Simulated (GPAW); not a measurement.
The system is HfN.

```
Hf N
1.0
     0.00000    2.25600    2.25600
     2.25600    0.00000    2.25600
     2.25600    2.25600    0.00000
Hf N
1 1
Direct
  0.00000 0.00000 0.00000
  0.50000 0.50000 0.50000
```

```yaml
Program: GPAW 26.7.0
Task: relaxation of cell and atoms
Functional: PBEsol
Dispersion: D3(BJ)+ATM
Potentials_or_basis: PAW data sets generated in the run's folder for this functional
Cutoff: 800 eV
Basis: pw
k_mesh: 10 × 10 × 10
Occupations: fermi-dirac, width 0.05 eV
Spin: no spin polarisation
```

At the start: pressure -6.1 GPa; volume 11.48 Å³/atom.

Problem. Where does the relaxation end?

Solution. Over 3 steps the energy falls by 3.7 meV/atom and the volume is 11.24 Å³/atom (-2.1 %); space group Fm-3m (No. 225, to 0.05 Å).

Step by step:
```
step  energy change (eV)  largest force (eV/Å)  pressure (GPa)  volume (Å³)
   1              0.0000                0.0000           -6.08        22.96
   2             -0.0056                0.0000           -3.44        22.75
   3             -0.0074                0.0000            0.09        22.48
```

Final structure:
```
CELL_PARAMETERS angstrom
0.00000 2.24007 2.24007
2.24007 0.00000 2.24007
2.24007 2.24007 0.00000
ATOMIC_POSITIONS crystal
Hf 0.00000 0.00000 0.00000
N 0.50000 0.50000 0.50000
```

Caveat: the real-space grid changes only in steps as the cell moves; pairwise dispersion overbinds metals, which lowers pressure and volume.

Time and hardware: the GPAW run behind this (2 atoms in its input) took 52 s on one thread of Arm Neoverse V2. The host was shared with other jobs, which can slow a run.
